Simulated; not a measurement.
# CsPbF₃ on a mismatched substrate

Computed with DFT PBE, scalar-relativistic, plane waves, PAW. (420 eV cutoff, 6×6×6 k-mesh, Gaussian smearing of 0.02 eV, no spin polarisation)

The relaxed crystal:

```
CELL_PARAMETERS angstrom
4.90539 0.00000 0.00000
0.00000 4.90539 0.00000
0.00000 0.00000 4.90539
ATOMIC_POSITIONS crystal
Cs 0.50000 0.50000 0.50000
Pb 0.00000 0.00000 0.00000
F 0.50000 0.00000 0.00000
F 0.00000 0.50000 0.00000
F 0.00000 0.00000 0.50000
```

The a-b plane is strained alike in both directions, as on a substrate, while c and the atoms relax within the symmetry that the strain leaves. Stress is positive in compression; energies are free energies at the smearing used, per atom.

Spin–orbit coupling is left out, which can shift energies with elements as heavy as these.

```
strain (%) c (Å)  σ in plane (GPa)  ΔE (meV/atom)
      -3.0  4.9862              3.20          13.32
      -2.0  4.9576              2.02           5.71
      -1.0  4.9310              0.96           1.38
      +0.0  4.9054              0.02           0.00
      +1.0  4.8834             -0.83           1.22
      +2.0  4.8633             -1.58           4.83
      +3.0  4.8441             -2.24          10.53
```

Q: Get the biaxial modulus twice, from the stresses and from the energies of the innermost pair.

A: From stress: M = −Δσ/Δε = (0.96 − (-0.83)) / 0.020 = 89 GPa. Two in-plane directions each store σε/2, so the energy density is Mε²: M = (mean ΔE)/(V ε²) = 1.30 meV / (23.608 Å³ × 0.010²) × 0.16022 GPa Å³/meV = 88 GPa. The two agree.

Q: How well does Mε², with M from the stresses, predict the outermost points?

A: 11.8 meV predicted against 13.3 computed at -3.0 %; 11.8 meV predicted against 10.5 computed at +3.0 %. Compression costs more than stretching, the usual sign of bonds that stiffen as they shorten.

Q: How does c respond, and up to what thickness can a film with 1 % or 2 % misfit stay coherent on a thick substrate?

A: c answers with ε_c = −0.48 ε. In an isotropic solid that ratio is 2ν/(1 − ν), so ν = r/(2 + r) = 0.20. A film of thickness h stores Mε²h per area, 8.9 mJ/m² per nm at 1 %. The Matthews–Blakeslee balance for pure edge misfit dislocations, h = b/(8πf(1 + ν)) × (ln(h/b) + 1), with b taken as the in-plane vector a = 4.91 Å, solved by iteration, gives 5.6 nm at f = 1 % and 1.9 nm at 2 %. This is an isotropic estimate in which the moduli cancel; the real Burgers vector, glide system, anisotropy and slow kinetics can shift it by a factor of a few, mostly upward.

Symmetry holds off the tilts and polar distortions that many cubic perovskites undergo.

Cost: 14 of the runs behind this (inputs of 5 atoms) needed 3.7 to 24 s of wall time each (median 9.4 s), on one thread of Intel Xeon Platinum 8488C (Sapphire Rapids) or Intel Xeon Platinum 8559C (Emerald Rapids). For example: PBE single point, 3.7 s; PBE cell relaxation (6 runs), 13 to 24 s each. Launch command: `dft run input.yaml --threads 1 --pin off --max-ram 2560MiB --backend cpu --events-out ev --progress --plain --runs-dir out`. Each time covers all that its run computed. The hosts were shared, and the program was a development build.
